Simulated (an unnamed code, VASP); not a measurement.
# One calculation of YN, two programs

INCAR

```
SYSTEM = YN
PREC = Accurate ; ENCUT = 520
EDIFF = 1E-7 ; ISMEAR = 0
SIGMA = 0.05 ; LREAL = .False.
LASPH = .True. ; NELM = 100
ALGO = Fast ; ISIF = 2
LWAVE = .False. ; LCHARG = .False.
GGA = PS ; NBANDS = 15
```

KPOINTS

```
Automatic mesh
0
Gamma
  12 12 12
  0 0 0
```

The input POSCAR:

```
YN
1.0
   -0.0071448050      2.4808079750      2.5416729350
    2.4394754000      0.0096076900      2.5249204400
    2.4899279650      2.5145080450     -0.0408448750
Y N
1 1
Direct
    0.0202275989     -0.0130510560     -0.0033934796
    0.4797724011      0.5130510560      0.5033934796
```

Input for the unnamed code:

```yaml
crystal:
  lattice:
    - [-0.007144805, 2.480807975, 2.541672935]
    - [2.4394754, 0.00960769, 2.52492044]
    - [2.489927965, 2.514508045, -0.040844875]
  atoms:
    - { symbol: "Y", position: [0.0202275989, -0.013051056, -0.0033934796] }
    - { symbol: "N", position: [0.4797724011, 0.513051056, 0.5033934796] }
basis:
  ecutwfc: 420
kpoints:
  mp_grid: { grid: [12, 12, 12] }
hamiltonian:
  xc: pbesol
scf:
  occupations: { method: gaussian, width: 0.05 }
output:
  forces: true
  stress: true
  eigenvalues: true
```

Change from the starting cell: all atoms moved at random, cell strained at random.

Alike in both runs: task single point; functional PBEsol; k mesh 12 × 12 × 12; occupations gaussian, width 0.05 eV; no spin polarisation.

|  | VASP | unnamed code |
| --- | --- | --- |
| version | VASP 6.6.1 | unnamed code |
| potentials or method | VASP PAW PBE potentials, release 64 (Y_sv, N) | scalar-relativistic, plane waves, PAW |
| plane-wave cutoff (eV) | 520 | 420 |
| valence electrons in the cell | 16 | 16 |

|  | VASP | unnamed code | unnamed code less VASP |
| --- | --- | --- | --- |
| gap on the k mesh at the Fermi level (eV) | 0.46 | 0.46 | +0.003 |
| least direct gap on the mesh (eV) | 0.82 | 0.83 | +0.004 |
| pressure (GPa) | -12.4 | -12.3 | +0.09 |
| largest component of the traceless stress (GPa) | 3.23 | 3.23 | -0.004 |
| rms of the force components (eV/Å) | 0.096 | 0.096 | -0.0003 |

Atom by atom the forces differ by 0.000 eV/Å (rms over components). The functional is the same, so the differences come from potentials, cutoffs and numerics.

Caveats: the PAW data sets were made with another functional, which shifts forces and pressure a little (VASP). A k mesh can miss the band edges.

Time and hardware:

- unnamed code: 45 s of wall time on 1 thread (processor not recorded), started by `dft run input.yaml --threads 1 --pin off --max-ram 1331MiB --backend cpu --events-out ev --progress --plain --runs-dir out`.

Each run was timed once on a shared host, so it is rough. A run may also have computed things that aren't shown. The unnamed code was a development build. These times show the scale of the cost.
